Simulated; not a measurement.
## Settings and field gradients in MgF2 with Na replacing Mg

Cell: a supercell of MgF2 (rutile type, P4_2/mnm) built from an entry of the Crystallography Open Database (COD), with all atoms left at the host's positions.

Space group Pmmm (No. 47); a = 6.5407, b = 6.5407, c = 9.1560 Å.

| site | Wyckoff | site symmetry | x | y | z |
| --- | --- | --- | --- | --- | --- |
| Na | 1a | mmm | 0.0000 | 0.0000 | 0.0000 |
| Mg2 | 2q | mm2 | 0.0000 | 0.0000 | 0.3333 |
| Mg4 | 1f | mmm | 0.5000 | 0.5000 | 0.0000 |
| Mg5 | 2t | mm2 | 0.5000 | 0.5000 | 0.3333 |
| Mg7 | 2s | mm2 | 0.5000 | 0.0000 | 0.1667 |
| Mg8 | 1d | mmm | 0.5000 | 0.0000 | 0.5000 |
| Mg10 | 2r | mm2 | 0.0000 | 0.5000 | 0.1667 |
| Mg11 | 1g | mmm | 0.0000 | 0.5000 | 0.5000 |
| F13 | 2i | 2mm | 0.3030 | 0.0000 | 0.0000 |
| F14 | 4w | .m. | 0.3030 | 0.0000 | 0.3333 |
| F16 | 2k | 2mm | 0.8030 | 0.5000 | 0.0000 |
| F17 | 4x | .m. | 0.8030 | 0.5000 | 0.3333 |
| F19 | 4v | m.. | 0.5000 | 0.3030 | 0.1667 |
| F20 | 2p | m2m | 0.5000 | 0.3030 | 0.5000 |
| F22 | 4u | m.. | 0.0000 | 0.8030 | 0.1667 |
| F23 | 2n | m2m | 0.0000 | 0.8030 | 0.5000 |

One atom of each set is listed.

Reference run. All values are calculated (DFT, PBE, plane waves and PAW, scalar-relativistic, collinear spin, 420 eV cutoff, Γ-centred 3×3×2 k-points, Fermi–Dirac smearing 0.01 eV), not measured. Start moments as typed (μB): 1 on each Na, none on the rest.

It gives V_zz (10²¹ V/m²) Na 0.65 (η 0.52), F20 -4.76 (η 0.34), Mg10 0.89 (η 0.26), among others. Each of these runs changes the input as listed (caps on SCF iterations aside):

A. kpoints.mp_grid.grid: [3, 3, 2] → [4, 4, 3]; total_charge: not typed → -1
B. crystal.symmetry: not typed → {detect: false}; scf.mixing.preconditioner: not typed → kerker_dos; accuracy: not typed → low

(1) How does each run end, and how far do the gradients move?

Answers

(1) 

| run | Na V_zz (η) | F20 V_zz (η) | Mg10 V_zz (η) | largest change of a gradient tensor, all atoms | note |
| --- | --- | --- | --- | --- | --- |
| A | 0.84 (0.18) | -4.86 (0.38) | 1.10 (0.86) | 6.75 | converged; cell charge -1 on a uniform background; a gap opens; absolute moment 1.1 → 0.0 μB |
| B | 0.65 (0.52) | -4.76 (0.34) | 0.89 (0.26) | 0.00 | converged |

Run A moves them most, on F22 (V_zz from -4.68 to 4.52); against its own size the tensor moves most on F13 among sites above 0.3 (by 4.91, V_zz from 1.85 to 3.90).

Run A changes kpoints.mp_grid.grid, total_charge together, so the table can't tell their shares apart.

On the reference run: The defect repeats with the cell of 36 atoms, so it feels its images: sites between two images don't show the values beside a lone defect, and zeros or small values of η there can come from the images' arrangement. F and Mg carry a gradient in the pure host already, so the values there aren't the defect's effect alone. The defect cell has no gap above 0.1 eV on its mesh, so the values can hang on the smearing and the k-mesh. The cell keeps the host's lattice, where the PBE pressure is 7 GPa. The run lost most of its start moments on Na; a state with other moments may lie lower. The neighbours have not yet relaxed around the defect (largest force 1.6 eV/Å), so a real crystal will differ.

Timing: 3 timed runs behind this (inputs of 36 atoms) took 28 to 62 s of wall time each, on 4 threads of Intel Xeon 6975P-C (Granite Rapids). Launch command: `dft run input.yaml --threads 4 --pin off --max-ram 8192MiB --backend cpu --events-out ev --progress --plain --runs-dir out`. The machines were shared with other jobs. The program was a development build.
